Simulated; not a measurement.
**Hg across functionals**

```yaml
crystal:
  lattice:
    - [2.23398, -2.04586, 0.00000]
    - [2.23398, 2.04586, 0.00000]
    - [-0.34874, 0.00000, 3.03980]
  atoms:
    - { symbol: Hg, position: [0.50000, 0.50000, 0.50000] }
```

The cell is the one relaxed in the Materials Project (mp-1184569), not relaxed further here; entries there can be hypothetical.

No spin–orbit coupling, which matters for the heavy atoms here.

One fixed cell is solved with several functionals by LAPW (all electrons), scalar-relativistically. A positive pressure means that the functional wants a larger cell.

Sampling and basis: a Γ-centred 11×11×11 k mesh, Fermi–Dirac smearing of 0.05 eV, basis error target 1 meV/atom, no spin polarisation.

(1) One of the runs gave P (GPa) = 1.28, lowest level at Γ above −25 eV, from the valence-band top or, without a gap, the Fermi level (eV) = -8.08. Which setting was it?
A. PBEsol
B. r²SCAN
C. LDA
D. PBE

## Answers

(1) D. The full set:
| setting | P (GPa) | lowest level at Γ above −25 eV, from the valence-band top or, without a gap, the Fermi level (eV) |
| --- | --- | --- |
| PBE | 1.28 | -8.08 |
| LDA | -4.52 | -8.09 |
| PBEsol | -2.49 | -8.08 |
| r²SCAN | -0.43 | -8.36 |

Cost: 4 timed runs behind this needed 30 to 42 s of wall time each, on one thread (processor not recorded). The program was a development build.
